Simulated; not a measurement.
# ZnNi (P4/mmm), a sublattice moved along a line

Theory: DFT r2SCAN, scalar-relativistic, plane waves, PAW. The runs took a 500 eV cutoff, a Γ-centred 18×18×14 mesh and Gaussian smearing (0.15 eV). No spin polarisation. A magnetic state may lie lower. Energies are free energies at this smearing, counted from the undisturbed cell; pressure is positive in compression.

Reference structure (as given, not relaxed at this level; it stands at -7.9 GPa, and it needn't be the usual structure):

```
CELL_PARAMETERS angstrom
2.75418 0.00000 0.00000
0.00000 2.75418 0.00000
0.00000 0.00000 3.21400
ATOMIC_POSITIONS crystal
Zn 0.50000 0.50000 0.50000
Ni 0.00000 0.00000 0.00000
```

Every Zn atom is moved by x along the Cartesian unit vector (-0.545, -0.545, -0.636); the cell and all other atoms stay fixed. The cell is metallic on the mesh throughout.

| x (Å) | ΔE (meV/cell) |
| --- | --- |
| -0.1000 | 27.2 |
| -0.0500 | 6.7 |
| 0.0000 | 0.0 |
| 0.0750 | 15.2 |

(1) Predict the pressure (GPa) at each point.

Answers

(1)
```tsv
x (Å)	pressure (GPa)
-0.1000	-7.2
-0.0500	-7.8
0.0000	-7.9
0.0750	-7.5
```

Run times: 4 of the runs behind this (r2SCAN single point; inputs of 2 atoms) needed 39 s to 2.2 min of wall time each, on one thread of Arm Neoverse V1 or Arm Neoverse V2. The hosts were shared, and the program was a development build.
